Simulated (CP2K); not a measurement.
# NiPt (P4/mmm) in CP2K: notebook, part 3 of 3

CP2K 2026.2.

**5. Single point, PBEsol, collinear spin, zero start**

nipt_scf.inp

```
&GLOBAL
  PROJECT nipt_scf
  RUN_TYPE ENERGY_FORCE
  PRINT_LEVEL LOW
&END GLOBAL
&FORCE_EVAL
  METHOD QS
  STRESS_TENSOR ANALYTICAL
  &DFT
    BASIS_SET_FILE_NAME BASIS_MOLOPT
    POTENTIAL_FILE_NAME GTH_POTENTIALS
    UKS T
    MULTIPLICITY 1
    &MGRID
      CUTOFF 600
      REL_CUTOFF 60
      NGRIDS 5
    &END MGRID
    &QS
      METHOD GPW
      EPS_DEFAULT 1.0E-9
    &END QS
    &KPOINTS
      SCHEME MONKHORST-PACK 4 8 6
      GAMMA_CENTERED T
      SYMMETRY T
      SYMMETRY_BACKEND SPGLIB
    &END KPOINTS
    &SCF
      SCF_GUESS ATOMIC
      EPS_SCF 1.0E-6
      MAX_SCF 150
      ADDED_MOS 26 26
      CHOLESKY OFF
      EPS_EIGVAL 1.0E-7
      &DIAGONALIZATION ON
        ALGORITHM STANDARD
      &END DIAGONALIZATION
      &MIXING ON
        METHOD PULAY_MIXING
        ALPHA 0.4
        BETA 1.5
        NBUFFER 6
      &END MIXING
      &SMEAR ON
        METHOD FERMI_DIRAC
        ELECTRONIC_TEMPERATURE [K] 580.226
      &END SMEAR
    &END SCF
    &XC
      &XC_FUNCTIONAL
        &PBE
          PARAMETRIZATION PBESOL
        &END PBE
      &END XC_FUNCTIONAL
    &END XC
    &PRINT
      &KPOINTS ON
      &END KPOINTS
      &MULLIKEN ON
      &END MULLIKEN
      &MO ON
        ENERGIES T
        OCCUPATION_NUMBERS T
        &EACH
          QS_SCF 0
        &END EACH
        ADD_LAST NUMERIC
      &END MO
    &END PRINT
  &END DFT
  &SUBSYS
    &CELL
      ABC 5.4198795882 2.7099397941 3.5783200000
      ALPHA_BETA_GAMMA 90.0000000000 90.0000000000 90.0000000000
      PERIODIC XYZ
    &END CELL
    &COORD
      SCALED
      Pt  0.0000000000 0.0000000000 0.0000000000
      Pt  0.5000000000 0.0000000000 0.0000000000
      Ni  0.2500000000 0.5000000000 0.5000000000
      Ni  0.7500000000 0.5000000000 0.5000000000
    &END COORD
    &KIND Pt
      BASIS_SET DZVP-MOLOPT-SR-GTH-q18
      POTENTIAL GTH-PBE-q18
    &END KIND
    &KIND Ni
      BASIS_SET DZVP-MOLOPT-SR-GTH-q18
      POTENTIAL GTH-PBE-q18
    &END KIND
    &PRINT
      &ATOMIC_COORDINATES ON
      &END ATOMIC_COORDINATES
      &CELL ON
      &END CELL
      &SYMMETRY ON
      &END SYMMETRY
    &END PRINT
  &END SUBSYS
  &PRINT
    &FORCES ON
    &END FORCES
    &STRESS_TENSOR ON
    &END STRESS_TENSOR
  &END PRINT
&END FORCE_EVAL
```

Run with:

```sh
$ OMP_NUM_THREADS=1 cp2k.psmp -i nipt_scf.inp -o nipt_scf.out
```

Wall time 1.7 min (1 thread of Intel Xeon Platinum 8488C (Sapphire Rapids), shared host); peak memory 0.61 GiB.

Results (log left out):

```
Free energy            : -15737.9171 eV
Pressure               : -5.6 GPa
Band gap on the k mesh : none (metal or under the smearing width)
Net moment             : 0.00 μB per cell
Absolute moment        : 0.00 μB per cell
Mulliken charges       : Pt +0.19; Ni -0.19 e
```

Stress tensor (GPa, compression positive):
```
-5.01  0.00  0.00
 0.00 -5.01  0.00
 0.00  0.00 -6.84
```

Levels at points of the mesh, in eV from the Fermi level:
Spin up:
```csv
k point,band 32,band 33,band 34,band 35,band 36,band 37,band 38,band 39,band 40,band 41
"(0.00, 0.00, 0.00)",-1.32,-1.13,-0.75,0.09,0.31,0.31,0.65,2.39,2.92,11.19
"(0.00, 0.00, 0.50)",-1.30,-0.73,-0.55,-0.50,-0.47,-0.28,0.00,0.16,0.28,5.25
"(0.00, 0.50, 0.00)",-0.21,0.20,0.36,0.36,0.65,0.92,1.49,1.49,2.39,8.02
"(0.00, 0.50, 0.50)",-0.47,-0.28,-0.21,0.00,0.16,0.28,0.93,5.25,7.16,7.18
"(0.50, 0.00, 0.00)",-1.63,-0.82,-0.82,-0.62,-0.62,-0.13,-0.13,6.25,6.25,6.82
"(0.50, 0.00, 0.50)",-1.80,-0.29,-0.29,-0.15,-0.15,-0.15,-0.15,-0.11,-0.11,10.46
"(0.50, 0.50, 0.00)",-0.62,-0.40,-0.40,-0.11,-0.11,1.12,1.12,2.45,2.45,11.77
"(0.50, 0.50, 0.50)",-1.27,-0.33,-0.33,0.05,0.05,3.92,3.92,3.93,3.93,5.38
```
Spin down:
```csv
k point,band 32,band 33,band 34,band 35,band 36,band 37,band 38,band 39,band 40,band 41
"(0.00, 0.00, 0.00)",-1.32,-1.13,-0.75,0.09,0.31,0.31,0.65,2.39,2.92,11.19
"(0.00, 0.00, 0.50)",-1.30,-0.73,-0.55,-0.50,-0.47,-0.28,0.00,0.16,0.28,5.25
"(0.00, 0.50, 0.00)",-0.21,0.20,0.36,0.36,0.65,0.92,1.49,1.49,2.39,8.02
"(0.00, 0.50, 0.50)",-0.47,-0.28,-0.21,0.00,0.16,0.28,0.93,5.25,7.16,7.18
"(0.50, 0.00, 0.00)",-1.63,-0.82,-0.82,-0.62,-0.62,-0.13,-0.13,6.25,6.25,6.82
"(0.50, 0.00, 0.50)",-1.80,-0.29,-0.29,-0.15,-0.15,-0.15,-0.15,-0.11,-0.11,10.46
"(0.50, 0.50, 0.00)",-0.62,-0.40,-0.40,-0.11,-0.11,1.12,1.12,2.45,2.45,11.77
"(0.50, 0.50, 0.50)",-1.27,-0.33,-0.33,0.05,0.05,3.92,3.92,3.93,3.93,5.38
```

Caveat: Mulliken charges move with the basis; the potentials were made for another functional, which shifts forces and pressure; the basis of atomic orbitals isn't converged, which shifts pressures, moduli and gaps. The run has no spin-orbit coupling, so splittings on Pt are missing.

**6. Summary**

| spin | MAX_SCF | MIXING METHOD | NBUFFER | MULTIPLICITY of the start | ADDED_MOS | gap on the mesh (eV) | pressure (GPa) | moment (μB) |
| --- | --- | --- | --- | --- | --- | --- | --- | --- |
| collinear, antiferromagnetic start | 150 | PULAY_MIXING | 6 | 1 | [26, 26] | none | -5.6 | 0.00 |
| off | 100 | BROYDEN_MIXING | 8 | - | [26] | none | -5.6 | - |
| collinear, ferrimagnetic start | 150 | PULAY_MIXING | 6 | 1 | [26, 26] | none | -5.6 | 0.00 |
| collinear, zero start | 150 | PULAY_MIXING | 6 | 1 | [26, 26] | none | -5.6 | 0.00 |

Alike in all rows: task single point; level PBEsol; potentials or basis GTH_POTENTIALS Pt GTH-PBE-q18, Ni GTH-PBE-q18; DZVP-MOLOPT-SR-GTH basis; cell as given; k mesh 4 × 8 × 6; smearing fermi-dirac 0.05 eV.

Caveats: the potentials were made for another functional, which shifts forces and pressure; the basis of atomic orbitals isn't converged, which shifts pressures, moduli and gaps.

Absolute energies hang on the potentials; compare differences alone.
